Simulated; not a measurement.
# NaYSe$_{2}$: all-electron results

```yaml
crystal:
  lattice:
    - [2.06186, 1.19041, 6.92216]
    - [-2.06186, 1.19041, 6.92216]
    - [0.00000, -2.38083, 6.92216]
  atoms:
    - { symbol: Na, position: [0.00000, 0.00000, 0.00000] }
    - { symbol: Y, position: [0.50000, 0.50000, 0.50000] }
    - { symbol: Se, position: [0.75596, 0.75596, 0.75596] }
    - { symbol: Se, position: [0.24404, 0.24404, 0.24404] }
```

Atom numbers follow the list: Na1, Y2, Se3, Se4.

The cell is the one relaxed in the Materials Project (mp-999448), not relaxed further here; entries there can be hypothetical.

All numbers are computed: DFT, PBE, all-electron LAPW, scalar-relativistic; DFT, PBE, PAW with the program's default frozen-core files, scalar-relativistic; DFT, PBE, all-electron PAW with datasets made for the crystal, scalar-relativistic.

For LAPW: a Γ-centred 9×9×9 k mesh, Fermi–Dirac smearing of 0.01 eV, basis error target 1 meV/atom, no spin polarisation. PAW takes a cutoff of 420 eV at this cell. The crystal-made all-electron datasets (AE datasets) take a cutoff of 200 eV at this cell. The runs share mesh, smearing and spin set-up. Values come from LAPW unless marked.

No spin–orbit coupling: at heavy atoms the gradients can be off by tens of per cent for that reason.

| Property | Result |
| --- | --- |
| Field gradients Vzz (crystal-made datasets) | Na1 -0.12 (η = 0.00), Y2 0.64 (η = 0.00), Se3 0.02 (η = 0.00) in 10²¹ V/m² |
| Bader charges (from the PAW run) | Na1 +0.84, Y2 +1.88, Se3 -1.36 e |
| Pressure at this cell | 0.77 GPa |
| Largest force | 0.021 eV/Å on Se3 |
| Stress xx, yy, zz (compression positive) | 0.74, 0.74, 0.82 GPa |
| Volume per atom | 172.0 bohr³ |

**Question.** Predict this quantity. Band gap.

**Answer.** 1.84 eV, indirect from Γ to F (0.5, 0, 0.5).

**Question.** Löwdin charges (with 0.09 e of the cell spilling out of the atomic basis, so their sizes and signs hang on that basis): what does the calculation give?

**Answer.** Na1 0.67, Y2 0.70, Se3 -0.63 e.

**Question.** Smallest direct gap on the path: what does the calculation give?

**Answer.** 2.76 eV.

Timing: 3 timed runs behind this (inputs of 4 atoms) took 37 to 93 s of wall time each, on one thread (processor not recorded). Launch command: `dft run input.yaml --threads 1 --pin off --max-ram 3072MiB --backend cpu --events-out ev --progress --plain --runs-dir out`. The program was a development build.
